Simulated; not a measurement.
# TiPd (Pm-3m): notebook

Runs on TiPd. Level: PBEsol. Tasks: relaxation of cell and atoms.

Everything below comes from runs of the program. Logs are shortened: lines on timing, memory, paths and dates and some standing lists are left out, and cuts for length are marked.

**1. The crystal as given**

The structure is cubic, space group Pm-3m (No. 221). Conventional cell: a = 3.180 Å, b = 3.180 Å, c = 3.180 Å, α = 90.00°, β = 90.00°, γ = 90.00°. Around Pd (site symmetry m-3m) lie 8 Ti at 2.75 Å. Around Ti (site symmetry m-3m) lie 8 Pd at 2.75 Å.

**2. Relaxation of cell and atoms, PBEsol**

File input.yaml:

```yaml
crystal:
  lattice:
    - [3.18, 0.0, 0.0]
    - [0.0, 3.18, 0.0]
    - [0.0, 0.0, 3.18]
  atoms:
    - { symbol: Pd, position: [0.0, 0.0, 0.0] }
    - { symbol: Ti, position: [0.5, 0.5, 0.5] }
hamiltonian:
  xc: pbesol
  pseudopotentials: { kind: paw }
kpoints:
  mp_grid: { grid: [8, 8, 8] }
scf:
  occupations: { method: fermi_dirac, width: 0.05 }
output:
  forces: true
  stress: true
  eigenvalues: true
relax:
  f_tol: 0.01
  max_steps: 40
  cell: { stress_tol: 0.05 }
```

Potentials or basis: built-in PAW.

Launch:

```sh
$ dft run input.yaml --threads 2 --pin off --max-ram 5632MiB --backend cpu --events-out ev --progress --plain --runs-dir out
```

The log of the run:

```text
Warning: RAYON_NUM_THREADS=2 ignored (pool sized by the plan → 2); use --threads N
Engine: dft, x86_64-unknown-linux-gnu
Pseudopotentials: kind: paw
Pseudopotential: Pd, paw, valence charge 18, recommended cutoff 420 eV (normal), Pd.paw
Pseudopotential: Ti, paw, valence charge 12, recommended cutoff 420 eV (normal), Ti.paw
Functional definition: PBEsol
  exchange = pbesol_x
  correlation = pbesol_c
Crystal: 2 atoms, lattice volume = 32.157 Å³
Basis set: ecut = 420 eV, 619 PW (Γ), exchange–correlation on 48×48×48 points (8 copies of the dense FFT grid, shifted against one another)
Bands: 19, of which v1, the nominal top of the filled ones, is band 15 counted from 1 (14 counted from 0)
Symmetry: 48 space group operations
Space group: Pm-3m (ITA 221), of the structure as read, at distance tolerance 3.2e-5 Å
k-points: 35 of 512
Non-local potential: Pd, projectors of the file, l = 0: 2, l = 1: 2, l = 2: 2, l = 3: 1
Non-local potential: Ti, projectors of the file, l = 0: 3, l = 1: 2, l = 2: 3, l = 3: 1
PAW form: soft (Blöchl's): semilocal exchange-correlation on the pseudo side does not see the compensation charge
PAW frozen core: Pd, regenerated for the run's functional, and the local potential with it (the file was generated under x = pbe(κ = 0.804, μ = 0.2195149727645171), c = pbe(β = 0.06672455060314922))
PAW frozen core: Ti, regenerated for the run's functional, and the local potential with it (the file was generated under x = pbe(κ = 0.804, μ = 0.2195149727645171), c = pbe(β = 0.06672455060314922))
PAW one-centre angular grid: Pd, 590 points (default); XC on 64 Gauss nodes
PAW one-centre angular grid: Ti, 590 points (default); XC on 64 Gauss nodes
Initial density: superposition of atomic densities (neutral atoms: chi_scale 0, normalization atom), corrected by the library's trained network
Initial wavefunctions: pseudopotential atomic-orbital guess
Functional: x = pbesol(κ = 0.804, μ = 0.12345679012345678), c = pbesol(β = 0.046)
SCF iter   1: F=—  HF=-9381.486594 eV  |F-HF|=—  |Δ(HF+E_count)|=         —  Δρ=9.73e-3  dr2=2.88e-2  ethr=1.77e-3  ⟨swp⟩=4.9  Hψ=2682  notcnv=0
preconditioner: auto → none  [metal: Δε(μ)=0.054 eV  Ē_g=4.539 eV  σ=0.050 eV  W_gap=0.26  n_scr=6 (ndim 8)  ℏωp=24.5 eV  f_vac=0.000  D(μ)=3.49/eV (n_scr^D=56)  sad-step TF]
SCF iter   2: F=—  HF=-9381.480728 eV  |F-HF|=—  |Δ(HF+E_count)|=   5.87e-3  Δρ=3.76e-3  dr2=4.45e-3  ethr=9.60e-5  ⟨swp⟩=2.5  Hψ=1206  notcnv=0
SCF iter   3: F=—  HF=-9381.479477 eV  |F-HF|=—  |Δ(HF+E_count)|=   1.25e-3  Δρ=4.07e-4  dr2=4.11e-5  ethr=1.48e-5  ⟨swp⟩=2.0  Hψ=1032  notcnv=0
SCF iter   4: F=—  HF=-9381.479463 eV  |F-HF|=—  |Δ(HF+E_count)|=   1.31e-5  Δρ=6.67e-5  dr2=7.98e-7  ethr=1.37e-7  ⟨swp⟩=2.5  Hψ=1108  notcnv=0
iter 5 did not close the SCF: its close was put off for the readings that it lacked (scf_convergence_deferred on its scf_iter line)
SCF iter   5: F=-9381.479464 eV  HF=-9381.479464 eV  |F-HF|=7.26e-9  |Δ(HF+E_count)|=   2.17e-7  Δρ=1.10e-5  dr2=3.26e-8  ethr=2.66e-9  ⟨swp⟩=2.0  Hψ=1112  notcnv=0
SCF iter   6: F=-9381.479464 eV  HF=-9381.479464 eV  |F-HF|=2.07e-10  |Δ(HF+E_count)|=   9.38e-9  Δρ=1.06e-6  dr2=2.26e-10  ethr=1.09e-10  ⟨swp⟩=2.0  Hψ=2116  notcnv=0
SCF 1 converged in 6 iterations: F = -9381.479464 eV  dr2 = 2.26e-10
relax step   1: F+E_penalty+E_count = -9381.47946362 eV  Δ(F+E_penalty+E_count) = +0.000e0 eV  max|allowed force component| = 2.498e-30 eV/Å  Δτ_max = 0.0000 Å  P = -6.848 GPa  Ω = 32.157 Å³  (6 SCF iters, dr2 threshold 1.00e-7 eV, accepted)
Crystal: 2 atoms, lattice volume = 29.326 Å³
Basis set: ecut = 420 eV, 587 PW (Γ), exchange–correlation on 48×48×48 points (8 copies of the dense FFT grid, shifted against one another)
Initial density: handed on by an earlier stage of this run
Initial wavefunctions: those handed on with the density
iter 1 solved again at ethr=2.70e-3 eV; its pass at ethr=3.10e-3 eV (dr2=8.11e-1 eV) is discarded
SCF iter   1: F=—  HF=-9381.570693 eV  |F-HF|=—  |Δ(HF+E_count)|=         —  Δρ=4.00e-2  dr2=8.11e-1  ethr=2.70e-3  ⟨swp⟩=1.0  Hψ=3479  notcnv=0
preconditioner: auto → none  [metal: Δε(μ)=0.047 eV  Ē_g=4.729 eV  σ=0.050 eV  W_gap=0.22  n_scr=6 (ndim 8)  ℏωp=25.7 eV  f_vac=0.000  D(μ)=4.10/eV (n_scr^D=80)]
SCF iter   2: F=—  HF=-9381.488767 eV  |F-HF|=—  |Δ(HF+E_count)|=   8.19e-2  Δρ=1.49e-2  dr2=1.15e-1  ethr=2.70e-3  ⟨swp⟩=1.7  Hψ=718  notcnv=0
SCF iter   3: F=—  HF=-9381.473843 eV  |F-HF|=—  |Δ(HF+E_count)|=   1.49e-2  Δρ=4.29e-3  dr2=8.57e-3  ethr=3.84e-4  ⟨swp⟩=2.0  Hψ=1009  notcnv=0
[... 33 lines left out ...]
SCF iter   1: F=—  HF=-9381.510915 eV  |F-HF|=—  |Δ(HF+E_count)|=         —  Δρ=1.28e-4  dr2=8.96e-6  ethr=2.90e-8  ⟨swp⟩=1.0  Hψ=2787  notcnv=0
preconditioner: auto → none  [metal: Δε(μ)=0.020 eV  Ē_g=4.761 eV  σ=0.050 eV  W_gap=0.10  n_scr=6 (ndim 8)  ℏωp=25.1 eV  f_vac=0.000  D(μ)=3.56/eV (n_scr^D=56)]
SCF iter   2: F=—  HF=-9381.510921 eV  |F-HF|=—  |Δ(HF+E_count)|=   6.55e-6  Δρ=4.27e-5  dr2=9.90e-7  ethr=2.90e-8  ⟨swp⟩=1.0  Hψ=666  notcnv=0
SCF iter   3: F=—  HF=-9381.510923 eV  |F-HF|=—  |Δ(HF+E_count)|=   1.62e-6  Δρ=1.04e-5  dr2=5.46e-8  ethr=3.30e-9  ⟨swp⟩=1.8  Hψ=721  notcnv=0
iter 4 did not close the SCF: its close was put off for the readings that it lacked (scf_convergence_deferred on its scf_iter line)
SCF iter   4: F=-9381.510923 eV  HF=-9381.510923 eV  |F-HF|=2.91e-11  |Δ(HF+E_count)|=   6.47e-9  Δρ=1.55e-6  dr2=3.07e-10  ethr=1.82e-10  ⟨swp⟩=2.1  Hψ=802  notcnv=0
iter 5 did not close the SCF: its close was put off for the readings that it lacked (scf_convergence_deferred on its scf_iter line)
SCF iter   5: F=-9381.510923 eV  HF=-9381.510923 eV  |F-HF|=1.82e-12  |Δ(HF+E_count)|=  6.00e-11  Δρ=2.07e-7  dr2=1.12e-11  ethr=1.02e-12  ⟨swp⟩=2.5  Hψ=1155  notcnv=0
SCF iter   6: F=-9381.510923 eV  HF=-9381.510923 eV  |F-HF|=0.00e0  |Δ(HF+E_count)|=  1.82e-12  Δρ=3.69e-8  dr2=5.83e-13  ethr=1.00e-12  ⟨swp⟩=1.0  Hψ=1470  notcnv=0
SCF 5 converged in 6 iterations: F = -9381.510923 eV  dr2 = 5.83e-13
relax step   5: F+E_penalty+E_count = -9381.51092289 eV  Δ(F+E_penalty+E_count) = +3.033e-7 eV  max|allowed force component| = 6.541e-30 eV/Å  Δτ_max = 0.0000 Å  P = -0.000 GPa  Ω = 30.756 Å³  energy of the carried Pulay correction = +2.626e-4 eV  (6 SCF iters, dr2 threshold 6.60e-9 eV, accepted)
Initial wavefunctions: pseudopotential atomic-orbital guess (no wavefunctions were taken with the density)
iter 1 solved again at ethr=3.51e-8 eV; its pass at ethr=3.10e-3 eV (dr2=1.05e-5 eV) is discarded
SCF iter   1: F=—  HF=-9381.510620 eV  |F-HF|=—  |Δ(HF+E_count)|=         —  Δρ=6.57e-5  dr2=2.26e-7  ethr=3.51e-8  ⟨swp⟩=3.0  Hψ=4330  notcnv=0
preconditioner: auto → none  [metal: Δε(μ)=0.019 eV  Ē_g=4.760 eV  σ=0.050 eV  W_gap=0.10  n_scr=6 (ndim 8)  ℏωp=25.1 eV  f_vac=0.000  D(μ)=3.57/eV (n_scr^D=56)]
SCF iter   2: F=—  HF=-9381.510626 eV  |F-HF|=—  |Δ(HF+E_count)|=   6.32e-6  Δρ=3.08e-5  dr2=6.13e-8  ethr=7.52e-10  ⟨swp⟩=2.0  Hψ=1179  notcnv=0
SCF iter   3: F=—  HF=-9381.510626 eV  |F-HF|=—  |Δ(HF+E_count)|=   1.77e-8  Δρ=7.33e-6  dr2=9.83e-9  ethr=2.04e-10  ⟨swp⟩=2.0  Hψ=870  notcnv=0
SCF iter   4: F=—  HF=-9381.510626 eV  |F-HF|=—  |Δ(HF+E_count)|=   1.50e-9  Δρ=1.29e-6  dr2=1.25e-10  ethr=3.28e-11  ⟨swp⟩=2.0  Hψ=1116  notcnv=0
iter 5 did not close the SCF: its close was put off for the readings that it lacked (scf_convergence_deferred on its scf_iter line)
SCF iter   5: F=-9381.510626 eV  HF=-9381.510626 eV  |F-HF|=3.64e-12  |Δ(HF+E_count)|=  1.02e-10  Δρ=1.59e-7  dr2=5.10e-12  ethr=1.00e-12  ⟨swp⟩=1.0  Hψ=665  notcnv=0
SCF iter   6: F=-9381.510626 eV  HF=-9381.510626 eV  |F-HF|=3.64e-12  |Δ(HF+E_count)|=  3.64e-12  Δρ=7.62e-9  dr2=5.01e-15  ethr=1.00e-12  ⟨swp⟩=3.0  Hψ=2533  notcnv=0
SCF 6 converged in 6 iterations: F = -9381.510626 eV  dr2 = 5.01e-15
relax step   6: F+E_penalty+E_count = -9381.51062588 eV  Δ(F+E_penalty+E_count) = +2.970e-4 eV  max|allowed force component| = 5.095e-30 eV/Å  Δτ_max = 0.0000 Å  P = +0.013 GPa  Ω = 30.756 Å³  stress off target by 1.27e-2 GPa  SCF on the basis re-selected at this cell (its energy is not comparable with the rows above)  (6 SCF iters)
basis re-selected at this cell: Δ(F+E_penalty+E_count) = +2.970e-4 eV, ΔP = +0.013 GPa vs the last step (what re-selecting the basis moved, of the pressure what is left beyond the Pulay correction that the steps carried, after the strain that the cell walked since its last selection, with what the two solves' SCF thresholds leave and, on support functions, any second-order correction that the steps lacked; it is no measure of the basis error at this ecutwfc). This SCF's stress stands 1.27e-2 GPa from its target on what of the cell is left free (relax.cell.stress_tol is 5.00e-2 GPa) and its largest allowed force component is 5.09e-30 eV/Å (relax.f_tol is 1.00e-2 eV/Å): within both
SCF converged after 6 iterations
Free energy (F): -9381.510626 eV
Harris-Foulkes:  -9381.510626 eV  (|F-HF|=3.64e-12)
Internal energy: -9381.481952 eV  (E = F + TS)
E sigma→0 (E₀):  -9381.496289 eV
Entropy (-TS):   -0.028674 eV (-14.337 meV/atom)
Fermi energy:    17.726508 eV
--- Per-component energies (eV) ---
  E_band       = -306.890793
  E_kinetic    = 786.652894
  E_local      = -2663.899886  (includes V_loc(G=0)·N_el)
  E_nonlocal   = 225.872684
  E_hartree    = 1088.895645
  E_xc         = -265.784114
  E_vxc        = -334.523959  (∫ρ·V_xc dr)
  E_paw        = -4706.197602  (= ΣΔE_a)
  E_vpaw       = -498.784186  (= ΣTr[D̂ρ^β])
  E_aug_tail   = 0.000368  (compensation charges beyond the density's cutoff)
  E_ewald      = -3847.463851
  E_core_change = 0.441908  (= ΣΔE_core)
  E_smearing   = -0.028674  (= −TS)
  E_closure    = -0.000000  (closes the sum)
  Σ components = -9381.510626   (vs F -9381.510626, Δ=0.00e0)
--- Forces (eV/Å), atoms counted from 1 ---
  atom   1  Pd     0.00000000    -0.00000000     0.00000000
  atom   2  Ti     0.00000000     0.00000000     0.00000000
  max |Σ_I F_I| component: 9.80e-30 eV/Å
--- Stress (GPa, compression-positive) ---
        0.012737      -0.000000      -0.000000
       -0.000000       0.012737      -0.000000
       -0.000000      -0.000000       0.012737
  P = ⅓ Tr σ = 0.0127 GPa (0.127 kbar)
--- Band table (eV; the first three rows and the last of 35) ---
  k-point 0: bands = ["-67.4207", "-39.4629", "-33.1369", "-33.1369", "-33.1369", "-15.7196", "-15.7196", "-15.7196", "10.1914", "12.3489", "12.3489", "14.6030", "14.6030", "14.6030", "18.2276", "18.2276", "20.0134", "20.0134", "20.0134"]
  k-point 1: bands = ["-67.4202", "-39.4610", "-33.1436", "-33.1361", "-33.1361", "-15.7483", "-15.7183", "-15.7183", "10.4828", "12.4582", "12.5222", "14.5534", "14.5534", "14.6581", "18.0469", "18.2883", "19.6308", "19.6308", "19.9224"]
  k-point 2: bands = ["-67.4192", "-39.4563", "-33.1597", "-33.1343", "-33.1343", "-15.8171", "-15.7153", "-15.7153", "11.2824", "12.7531", "12.9834", "14.4383", "14.4383", "14.7989", "17.5805", "18.3318", "18.9035", "18.9035", "19.6957"]
  k-point 34: bands = ["-67.4119", "-39.4125", "-33.1789", "-33.1789", "-33.1789", "-15.8717", "-15.8717", "-15.8717", "13.1944", "13.1944", "13.1944", "15.8104", "15.8104", "15.9492", "15.9492", "15.9492", "20.2140", "20.2140", "24.7533"]
--- Relaxed structure (5 steps of the walk, 4 accepted, 1 SCFs on fresh bases) ---
  F+E_penalty+E_count = -9381.51062588 eV   max|allowed force component| = 5.095e-30 eV/Å   (the final SCF, on the basis selected at the relaxed cell)
  cell:  # Å, volume = 30.7564 Å³
    - [3.1331294873044606, -1.915899059260219e-34, 6.319457630020618e-35]
    - [8.355727310805038e-34, 3.1331294873044606, 3.209883240645393e-35]
    - [-6.520075332560954e-35, 3.209883240645393e-35, 3.1331294873044606]
  atoms:
    - { symbol: Pd, position: [1.4344397605526247e-48, 4.590207233768399e-48, 1.7213277126631498e-48] }
    - { symbol: Ti, position: [0.5, 0.5, 0.5] }
```

Wall time 4.3 s (2 threads of AMD EPYC 7R13 (Zen 3), shared host); peak memory 0.35 GiB.

What came out:

```
Free energy                            : -9381.5106 eV
Relaxed volume                         : 15.38 Å³/atom
Relaxed cell                           : a = 3.133 Å, b = 3.133 Å, c = 3.133 Å, α = 90.00°, β = 90.00°, γ = 90.00°
Space group after relaxing (to 0.05 Å) : Pm-3m (No. 221)
Energy gained by relaxing              : 15.6 meV/atom
Ionic steps                            : 5
Pressure after relaxing                : 0.0 GPa
Band gap on the k mesh                 : none (metal or under the smearing width)
```

Step by step:
```tsv
step	energy change (eV)	largest force (eV/Å)	volume (Å³)
1	0.0000	0.0000	32.16
2	-0.0312	0.0000	30.87
3	-0.0315	0.0000	30.75
4	-0.0315	0.0000	30.76
5	-0.0312	0.0000	30.76
```

Final structure:
```cif
data_structure
_symmetry_space_group_name_H-M 'P 1'
_symmetry_Int_Tables_number 1
_cell_length_a 3.1331
_cell_length_b 3.1331
_cell_length_c 3.1331
_cell_angle_alpha 90.000
_cell_angle_beta 90.000
_cell_angle_gamma 90.000
_cell_volume 30.76
loop_
_atom_site_label
_atom_site_type_symbol
_atom_site_fract_x
_atom_site_fract_y
_atom_site_fract_z
_atom_site_occupancy
Pd1 Pd 0.00000 0.00000 0.00000 1
Ti1 Ti 0.50000 0.50000 0.50000 1
```

Levels at points of the mesh, in eV from the Fermi level:
| k point | band 12 | band 13 | band 14 | band 15 | band 16 | band 17 | band 18 | band 19 |
| --- | --- | --- | --- | --- | --- | --- | --- | --- |
| (0.00, 0.00, 0.00) | -3.12 | -3.12 | -3.12 | 0.50 | 0.50 | 2.29 | 2.29 | 2.29 |
| (0.00, 0.00, -0.50) | -3.44 | -3.44 | -2.71 | -0.92 | -0.51 | 0.39 | 0.39 | 1.63 |
| (0.00, -0.50, -0.50) | -4.12 | -1.96 | -0.71 | 0.49 | 0.49 | 0.95 | 2.33 | 2.33 |
| (-0.50, -0.50, -0.50) | -1.92 | -1.92 | -1.78 | -1.78 | -1.78 | 2.49 | 2.49 | 7.03 |

Caveat: the plane-wave basis is chosen anew once the cell has moved, so the energies of steps on either side of that aren't comparable; the PAW data sets come from PBE, with cores solved anew for the run's functional, which leaves a small shift of forces and pressure.

(Part 1 of 2 ends here.)
